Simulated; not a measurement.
# CuCl: how well frozen cores do, part 2 of 2

The same cell of CuCl is computed with all-electron LAPW, PAW on the default files and datasets made for this crystal, to set the results side by side.

DFT PBE; a database cell (COD). «Crystal datasets» are all-electron PAW datasets made for this crystal. The steps go on from the part before.

## (3) PAW on the default files

The input, input.yaml:

```yaml
crystal:
  lattice:
    - [3.9100002906, 0.0, 0.0]
    - [-1.9550001453, 3.3861595805, 0.0]
    - [0.0, 0.0, 6.42]
  atoms:
    - { symbol: Cu, position: [0.3333333333, 0.6666666667, 0.0] }
    - { symbol: Cu, position: [0.6666666667, 0.3333333333, 0.5] }
    - { symbol: Cl, position: [0.3333333333, 0.6666666667, 0.385] }
    - { symbol: Cl, position: [0.6666666667, 0.3333333333, 0.885] }
kpoints:
  mp_grid: { grid: [12, 12, 7] }
  band_path:
    path:
      - [0.0, 0.0, 0.0]
      - [0.5, 0.0, 0.0]
      - [0.3333333333, 0.3333333333, 0.0]
      - [0.0, 0.0, 0.0]
      - [0.0, 0.0, 0.5]
      - [0.5, 0.0, 0.5]
      - [0.3333333333, 0.3333333333, 0.5]
      - [0.0, 0.0, 0.5]
      - [0.5, 0.0, 0.5]
    npoints: 8
scf:
  occupations: { method: fermi_dirac, width: 0.03 }
hamiltonian:
  xc: pbe
  pseudopotentials: { kind: paw }
output:
  forces: true
  stress: true
  eigenvalues: true
  efg: { contact_densities: true }
  populations: true
  bader: true
  dos: { projected: true, de: 0.2, e_range: [-14, 8] }
  write_density: true
  write_potential: true
  elf: true
  volumetric_format: npy
```

Run with:

```
dft run input.yaml --threads 1 --pin off --max-ram 3072MiB --backend cpu --events-out ev --progress --plain --runs-dir out
```

Output:

```text
Engine: dft
Pseudopotentials: kind: paw
Pseudopotential: Cu, paw, valence charge 19, recommended cutoff 420 eV (normal)
Pseudopotential: Cl, paw, valence charge 7, recommended cutoff 420 eV (normal)
Functional definition: PBE
  parameter kappa = 0.804
  parameter beta = 0.06672455060314922
  exchange = pbe_x(kappa = kappa, mu = beta*pi^2/3)
  correlation = pbe_c(beta = beta)
Crystal: 4 atoms, lattice volume = 85.000 Å³
Basis set: ecut = 420 eV, 1689 PW (Γ), exchange–correlation on 54×54×90 points (8 copies of the dense FFT grid, shifted against one another)
Bands: 32, of which v1, the nominal top of the filled ones, is band 26 counted from 1 (25 counted from 0)
Symmetry: 12 space group operations
Space group: P63mc (ITA 186), of the structure as read, at distance tolerance 4.4e-5 Å
k-points: 76 of 1008 (time reversal used)
Non-local potential: Cu, projectors of the file, l = 0: 3, l = 1: 2, l = 2: 3, l = 3: 1
Non-local potential: Cl, projectors of the file, l = 0: 2, l = 1: 2, l = 2: 2
PAW form: soft (Blöchl's): semilocal exchange-correlation on the pseudo side does not see the compensation charge
PAW one-centre angular grid: Cu, 590 points (default); XC on 64 Gauss nodes
PAW one-centre angular grid: Cl, 110 points (default); XC on 64 Gauss nodes
Initial density: superposition of atomic densities (neutral atoms: chi_scale 0, normalization atom), corrected by the library's trained network
Initial wavefunctions: pseudopotential atomic-orbital guess
Functional: x = pbe(κ = 0.804, μ = 0.2195149727645171), c = pbe(β = 0.06672455060314922)
SCF iter   1: F=—  HF=-15410.807188 eV  |F-HF|=—  |Δ(HF+E_count)|=         —  Δρ=1.49e-3  dr2=1.15e-3  ethr=1.77e-3  ⟨swp⟩=6.5  Hψ=10491  notcnv=0  defer=2
preconditioner: auto → Resta (q_TF=auto, 2.514 Å⁻¹)  ε∞=7.7  [insulator: Δε(μ)=0.455 eV  Ē_g=9.314 eV  σ=0.030 eV  W_gap=1.00  n_scr=22 (ndim 8)  ℏωp=24.2 eV  f_vac=0.165  D(μ)=0.00/eV (n_scr^D=0)  ε∞_Penn≈7.7]
SCF iter   2: F=—  HF=-15410.807636 eV  |F-HF|=—  |Δ(HF+E_count)|=   4.48e-4  Δρ=9.50e-4  dr2=4.30e-4  ethr=2.21e-6  ⟨swp⟩=3.1  Hψ=5759  notcnv=0  defer=18
SCF iter   3: F=—  HF=-15410.807490 eV  |F-HF|=—  |Δ(HF+E_count)|=   1.47e-4  Δρ=3.83e-4  dr2=1.16e-4  ethr=8.28e-7  ⟨swp⟩=2.5  Hψ=4147  notcnv=0  defer=19
SCF iter   4: F=—  HF=-15410.807514 eV  |F-HF|=—  |Δ(HF+E_count)|=   2.42e-5  Δρ=1.16e-4  dr2=1.77e-5  ethr=2.22e-7  ⟨swp⟩=2.4  Hψ=3345  notcnv=0  defer=19
SCF iter   5: F=—  HF=-15410.807522 eV  |F-HF|=—  |Δ(HF+E_count)|=   8.50e-6  Δρ=5.20e-5  dr2=3.43e-6  ethr=3.40e-8  ⟨swp⟩=2.0  Hψ=3433  notcnv=0  defer=19
SCF iter   6: F=—  HF=-15410.807526 eV  |F-HF|=—  |Δ(HF+E_count)|=   3.05e-6  Δρ=1.60e-5  dr2=2.30e-7  ethr=6.60e-9  ⟨swp⟩=2.0  Hψ=3447  notcnv=0  defer=19
SCF iter   7: F=-15410.807526 eV  HF=-15410.807526 eV  |F-HF|=1.91e-8  |Δ(HF+E_count)|=   2.67e-7  Δρ=5.91e-6  dr2=2.84e-8  ethr=1.92e-10  ⟨swp⟩=12.0  Hψ=18005  notcnv=0
SCF 1 converged in 7 iterations: F = -15410.807526 eV  dr2 = 2.84e-8
NSCF: frozen V_eff on 65 k-points
SCF converged after 7 iterations
Free energy (F): -15410.807526 eV
Harris-Foulkes:  -15410.807526 eV  (|F-HF|=1.91e-8)
Internal energy: -15410.807524 eV  (E = F + TS)
E sigma→0 (E₀):  -15410.807525 eV
Entropy (-TS):   -0.000002 eV (-0.001 meV/atom)
Fermi energy:    6.775761 eV
--- Per-component energies (eV) ---
  E_band       = -1072.884082
  E_kinetic    = 921.995306
  E_local      = -11976.235807  (includes V_loc(G=0)·N_el)
  E_nonlocal   = 875.999958
  E_hartree    = 5266.149392
  E_xc         = -386.461783
  E_vxc        = -465.984798  (∫ρ·V_xc dr)
  E_paw        = -4678.700407  (= ΣΔE_a)
  E_vpaw       = -960.940654  (= ΣTr[D̂ρ^β])
  E_aug_tail   = 0.000800  (compensation charges beyond the density's cutoff)
  E_ewald      = -5433.554984
  E_smearing   = -0.000002  (= −TS)
  E_closure    = -0.000000  (closes the sum)
  Σ components = -15410.807526   (vs F -15410.807526, Δ=0.00e0)
--- Forces (eV/Å), atoms counted from 1 ---
  atom   1  Cu    -0.00000000     0.00000000     0.04415864
  atom   2  Cu     0.00000000    -0.00000000     0.04415864
  atom   3  Cl     0.00000000    -0.00000000    -0.04412132
  atom   4  Cl     0.00000000     0.00000000    -0.04412132
  max |Σ_I F_I| component: 7.46e-5 eV/Å
--- Stress (GPa, compression-positive) ---
       -2.295403       0.000000       0.000000
        0.000000      -2.295403       0.000000
        0.000000      -0.000000      -2.715216
  P = ⅓ Tr σ = -2.4353 GPa (-24.353 kbar)
--- PAW observables at the nuclei: V_zz in 10²¹ V/m², potentials from the cell's mean, atoms counted from 1 ---
  atom   1  Cu V_zz =    +0.947256   η = 0.0000   by run symmetry: allowed
            electrostatic potential = -3753.474994 V   contact ρ = 147533.472113 e/Å³
  atom   2  Cu V_zz =    +0.947256   η = 0.0000   by run symmetry: allowed
            electrostatic potential = -3753.474994 V   contact ρ = 147533.472113 e/Å³
  atom   3  Cl V_zz =    -1.049705   η = 0.0000   by run symmetry: allowed
            electrostatic potential = -1773.790737 V   contact ρ = 24095.037509 e/Å³
  atom   4  Cl V_zz =    -1.049705   η = 0.0000   by run symmetry: allowed
            electrostatic potential = -1773.790737 V   contact ρ = 24095.037509 e/Å³
--- Band table (eV; the first three rows and the last of 76) ---
  k-point 0: bands = ["-104.3916", "-104.3915", "-61.8237", "-61.8237", "-61.8236", "-61.8236", "-61.8202", "-61.8199", "-10.2209", "-9.8568", "0.3330", "1.7327", "1.7327", "1.7883", "1.7883", "1.9742", "5.1235", "5.1235", "5.2983", "5.2983", "5.3655", "6.1028", "6.1028", "6.3016", "6.5219", "6.5219", "6.9634", "9.0369", "13.0048", "13.1108", "13.1108", "13.3031"]
  k-point 1: bands = ["-104.3915", "-104.3915", "-61.8237", "-61.8237", "-61.8236", "-61.8236", "-61.8202", "-61.8199", "-10.2039", "-9.8759", "0.3965", "1.7350", "1.7350", "1.7849", "1.7849", "1.8627", "5.1343", "5.1343", "5.2926", "5.2926", "5.4076", "6.1204", "6.1204", "6.1959", "6.4988", "6.4988", "7.2093", "9.0241", "12.8394", "13.0911", "13.1226", "13.1226"]
  k-point 2: bands = ["-104.3915", "-104.3915", "-61.8237", "-61.8237", "-61.8236", "-61.8236", "-61.8201", "-61.8200", "-10.1557", "-9.9288", "0.5807", "1.5774", "1.7414", "1.7414", "1.7760", "1.7760", "5.1637", "5.1637", "5.2744", "5.2744", "5.5228", "6.0272", "6.1721", "6.1721", "6.4351", "6.4351", "7.7280", "8.9530", "12.4814", "12.6452", "13.1732", "13.1732"]
  k-point 75: bands = ["-104.3914", "-104.3914", "-61.8238", "-61.8238", "-61.8238", "-61.8238", "-61.8200", "-61.8200", "-9.7516", "-9.7516", "0.5141", "0.5141", "1.0733", "1.1656", "1.9173", "1.9173", "5.0294", "5.0621", "5.2777", "5.2777", "5.4697", "5.4813", "5.4813", "5.5011", "5.7825", "5.7825", "10.7081", "10.7081", "12.0114", "12.4018", "12.4018", "12.4170"]
--- Löwdin populations: 4 sites ---
  site symbol       q [e]
     0     Cu     18.4081
     1     Cu     18.4081
     2     Cl      7.4513
     3     Cl      7.4513
  spilling = 0.005406 (of n_electrons = 52.000000)
--- Bader charges: 4 sites ---
  site symbol  charge [e]  shift [e]
     0     Cu      0.6012     0.0008
     1     Cu      0.6012     0.0008
     2     Cl     -0.6013     0.0008
     3     Cl     -0.6012     0.0008
  estimated error of the sums over rays = 3.1e-4 e
```

Wall time 33 s (1 thread, shared host).

In short: pressure -2.44 GPa; gap 0.44 eV, direct at Γ; largest force 0.044 eV/Å; Vzz Cu1 0.95 (η = 0.00), Cl3 -1.05 (η = 0.00) (10²¹ V/m²).

| atom | Bader charge (e) | basin volume (Å³) |
| --- | --- | --- |
| Cu1 | +0.60 | 16.32 |
| Cl3 | -0.60 | 26.18 |

Density in a lattice plane of the grid's cell (edges 3.91 and 6.42 Å, at 0.333 of the third edge), which holds Cu and Cl.

Values in e/Å³, 12 rows by 8 columns:
```
 0.22  0.13  0.14  0.37  1.46  0.96  1.50  0.98
 0.16  0.06  0.08  0.29  1.25  1.44  1.66  0.82
 0.07  0.03  0.03  0.12  0.41  0.88  0.76  0.28
 0.04  0.02  0.02  0.06  0.17  0.29  0.27  0.12
 0.08  0.05  0.06  0.13  0.79  5.63  3.61  0.40
 0.18  0.16  0.16  0.24  2.69 44.28 23.24  1.11
 0.22  0.30  0.28  0.23  0.80  5.66  3.62  0.43
 0.16  0.25  0.23  0.14  0.13  0.19  0.18  0.12
 0.07  0.11  0.10  0.06  0.04  0.05  0.04  0.04
 0.04  0.06  0.06  0.04  0.03  0.03  0.03  0.03
 0.08  0.11  0.10  0.09  0.12  0.17  0.16  0.10
 0.17  0.18  0.17  0.22  0.58  1.15  1.01  0.41
```
Columns run along the first of these edges and rows up along the second, over one cell in 8 and 12 even steps from the bottom left corner. Atoms in the plane (fractional): Cu at (0.67, 0.50), Cl at (0.67, 0.89).

ELF in the same plane.

Ten even steps from '0' (0.01) to '9' (0.87):
```
21111489988997
41112599735898
41002699856998
31001589999997
20000368999975
00000023444321
00000011111110
00000111222111
11221112476311
13443112699421
25764212476311
46776311222211
46776311111112
35665311111111
23432100000000
01111000000000
00000000000000
01111012344311
11111136788752
11111269999985
```
Columns run along the first of these edges and rows up along the second, over one cell in 14 and 20 even steps from the bottom left corner. Atoms in the plane (fractional): Cu at (0.67, 0.50), Cl at (0.67, 0.89).

Both are smooth fields of the valence electrons: close to the nuclei they are not physical.

Outside the cores ELF peaks at 0.88 in the shell around Cl, 0.7 Å from Cl.

## (4) Datasets made for this crystal

input.yaml: that of step 3 with these lines changed.

```diff
@@ -28,3 +28,3 @@
   xc: pbe
-  pseudopotentials: { kind: paw }
+  pseudopotentials: { kind: all_electron, datasets: crystal }
 output:
@@ -34,8 +34 @@
   efg: { contact_densities: true }
-  populations: true
-  bader: true
-  dos: { projected: true, de: 0.2, e_range: [-14, 8] }
-  write_density: true
-  write_potential: true
-  elf: true
-  volumetric_format: npy
```

Run with:

```
dft run input.yaml --threads 1 --pin off --max-ram 3072MiB --backend cpu --events-out ev --progress --plain --runs-dir out
```

Output, cut to the lines that bear on the results:

```text
[...]
Pseudopotentials: kind: all_electron
Pseudopotential: Cu, paw, valence charge 19, recommended cutoff 280 eV (normal), Koelling and Harmon's equation, gaussian nucleus
Pseudopotential: Cl, paw, valence charge 7, recommended cutoff 280 eV (normal), Koelling and Harmon's equation, gaussian nucleus
Functional definition: PBE
[...]
Crystal: 4 atoms, lattice volume = 85.000 Å³
Basis set: ecut = 280 eV, 917 PW (Γ), exchange–correlation on 48×48×72 points (8 copies of the dense FFT grid, shifted against one another)
Bands: 22, of which v1, the nominal top of the filled ones, is band 18 counted from 1 (17 counted from 0)
Symmetry: 12 space group operations
Space group: P63mc (ITA 186), of the structure as read, at distance tolerance 4.4e-5 Å
k-points: 76 of 1008 (time reversal used)
[...]
--- PAW observables at the nuclei: V_zz in 10²¹ V/m², potentials from the cell's mean, atoms counted from 1 ---
  atom   1  Cu V_zz =    +0.939315   η = 0.0000   by run symmetry: allowed
            electrostatic potential = -3753.378228 V   contact ρ = 147605.141385 e/Å³
  atom   2  Cu V_zz =    +0.939315   η = 0.0000   by run symmetry: allowed
            electrostatic potential = -3753.378228 V   contact ρ = 147605.141385 e/Å³
  atom   3  Cl V_zz =    -1.044000   η = 0.0000   by run symmetry: allowed
            electrostatic potential = -1773.792766 V   contact ρ = 24119.864821 e/Å³
  atom   4  Cl V_zz =    -1.044000   η = 0.0000   by run symmetry: allowed
            electrostatic potential = -1773.792766 V   contact ρ = 24119.864821 e/Å³
--- Band table (eV; the first three rows and the last of 76) ---
  k-point 0: bands = ["-9.9152", "-9.5518", "0.6385", "2.0370", "2.0370", "2.0921", "2.0921", "2.2783", "5.4287", "5.4287", "5.6035", "5.6035", "5.6708", "6.4078", "6.4078", "6.6060", "6.8264", "6.8264", "7.2687", "9.3418"]
[...]
```

Run time: 40 s. Hardware: 1 thread, shared host.

In short: pressure -2.41 GPa; gap 0.44 eV, direct at Γ; largest force 0.045 eV/Å; Vzz Cu1 0.94 (η = 0.00), Cl3 -1.04 (η = 0.00) (10²¹ V/m²).

| atom | contact density (e/Å³) |
| --- | --- |
| Cu1 | 147605.1 |
| Cl3 | 24119.86 |

## (5) Side by side

Highest filled and lowest empty level at the labelled points (eV from each run's valence-band top):

| point | LAPW top | LAPW bottom | PAW top | PAW bottom | crystal datasets top | crystal datasets bottom |
| --- | --- | --- | --- | --- | --- | --- |
| Γ | 0.00 | 0.44 | 0.00 | 0.44 | 0.00 | 0.44 |
| M | -0.56 | 3.18 | -0.56 | 3.18 | -0.56 | 3.18 |
| K | -0.76 | 4.40 | -0.76 | 4.40 | -0.76 | 4.40 |
| Γ | 0.00 | 0.44 | 0.00 | 0.44 | 0.00 | 0.44 |
| A | -0.22 | 2.02 | -0.22 | 2.02 | -0.22 | 2.02 |
| L | -0.76 | 3.25 | -0.76 | 3.25 | -0.76 | 3.25 |
| H | -0.74 | 4.17 | -0.74 | 4.17 | -0.74 | 4.17 |
| A | -0.22 | 2.02 | -0.22 | 2.02 | -0.22 | 2.02 |
| L | -0.76 | 3.25 | -0.76 | 3.25 | -0.76 | 3.25 |

```
          method  pressure (GPa)  gap (eV)  largest force (eV/Å)  Vzz Cu1 (10²¹ V/m²)  Vzz Cl3 (10²¹ V/m²)  SCF cycles, all passes
            LAPW           -2.41      0.44                 0.045                    –                    –                      10
             PAW           -2.44      0.44                 0.044                 0.95                -1.05                       7
crystal datasets           -2.41      0.44                 0.045                 0.94                -1.04                      10
```

## (6) What came out

The summary covers parts 1 to 2.

| quantity | value |
| --- | --- |
| pressure | LAPW -2.41, PAW -2.44, crystal datasets -2.41 GPa |
| gap (LAPW) | 0.44 eV, direct at Γ |
| largest force | LAPW 0.045, PAW 0.044, crystal datasets 0.045 eV/Å |
| Bader charges (PAW) | Cu1 +0.60, Cl3 -0.60 e |
| highest ELF (PAW) | 0.88, 0.73 Å from Cl |

What this shows: The pressure of -2.4 GPa pushes the cell to shrink, with the atoms held in place. A gap opens: 0.44 eV, direct at Γ. It is the Kohn-Sham gap of a semilocal functional, which mostly lies below the gap found in experiment. The top eV of the valence band is mostly Cu 3d (88 % of the projected weight). The projection holds only the free atom's occupied shells (Cu 4s, Cu 3d, Cl 3p in this range). The field gradient at Cl3, the largest by crystal datasets, is -1.05 by PAW and -1.04 by crystal datasets (10²¹ V/m²), within 5 %. In pressure, PAW differs from LAPW by -0.03 GPa and less than 0.01 eV in the gap. The forces differ by at most 1 meV/Å in a component, on a largest force of 0.045 eV/Å. The price, with the outputs that each input asks for: 80 s for LAPW against 33 s for PAW, about 2.4 to one.

Hardware used for the timed runs behind this: one thread of Arm Neoverse V1 (where recorded). Some machines were shared with other jobs. The program was a development build.
